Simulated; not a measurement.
**Deforming SrCd**

```
CELL_PARAMETERS angstrom
4.03563 0.00000 0.00000
0.00000 4.03563 0.00000
0.00000 0.00000 4.03563
ATOMIC_POSITIONS crystal
Sr 0.50000 0.50000 0.50000
Cd 0.00000 0.00000 0.00000
```

Atom numbers follow the list: Sr1, Cd2.

The conventional cell has a = 4.036 Å, b = 4.036 Å, c = 4.036 Å, α = 90.00°, β = 90.00°, γ = 90.00°. Sr (atom 1) is surrounded by 8 Cd at 3.49 Å. Cd (atom 2) is surrounded by 8 Sr at 3.49 Å.

The cell is the one relaxed in the Materials Project (mp-30496), not relaxed further here; entries there can be hypothetical.

Theory: DFT, r2SCAN, all-electron PAW with datasets made for the crystal, scalar-relativistic.

Numerical set-up: a Γ-centred 9×9×9 k mesh, Fermi–Dirac smearing of 0.05 eV, cutoff 240 eV (chosen by the program for this cell), no spin polarisation.

The unchanged cell is at 0.08 GPa.

In a metal, stresses and small energies carry noise from the k mesh.

x, y and z are the Cartesian axes of the cell as listed; fractional coordinates follow a strain, and an engineering shear is twice the off-diagonal strain component.

Task: One change gave: energy change under 1 meV/atom; stress change (xx, yy, zz, yz, xz, xy) 0.00, 0.00, 0.00, 0.00, 0.00, 0.23 GPa, compression positive. Which change was it?
A. xy engineering shear strain of -4 %
B. xy engineering shear strain of -1 %
C. atom 2 (Cd) moved by (0.0849, 0.0849, 0.0000) Å

Result: B. For xy engineering shear strain of -4 %: energy change +4 meV/atom; stress change (xx, yy, zz, yz, xz, xy) 0.03, 0.03, 0.07, 0.00, 0.00, 0.87 GPa, compression positive. For atom 2 (Cd) moved by (0.0849, 0.0849, 0.0000) Å: energy change +7 meV/atom; stress change (xx, yy, zz, yz, xz, xy) 0.08, 0.08, 0.13, 0.00, 0.00, 0.11 GPa, compression positive; change of the force on Cd2 (-0.167, -0.167, 0.000) eV/Å.

Task: What force constant does this one finite step give for Cd2 along its displacement (all its periodic images move with it)?

Result: k = −ΔF·u/|u|² = 1.97 eV/Å², so the force pulls the atom back.

Timing: 4 timed runs behind this (inputs of 2 atoms) took 26 to 67 s of wall time each, on one thread of Intel Xeon Platinum 8488C (Sapphire Rapids), where recorded. Launch command of the longest: `dft run input.yaml --threads 1 --pin off --max-ram 2048MiB --backend cpu --events-out ev --progress --plain --runs-dir out`. Some hosts were shared, and the program was a development build.
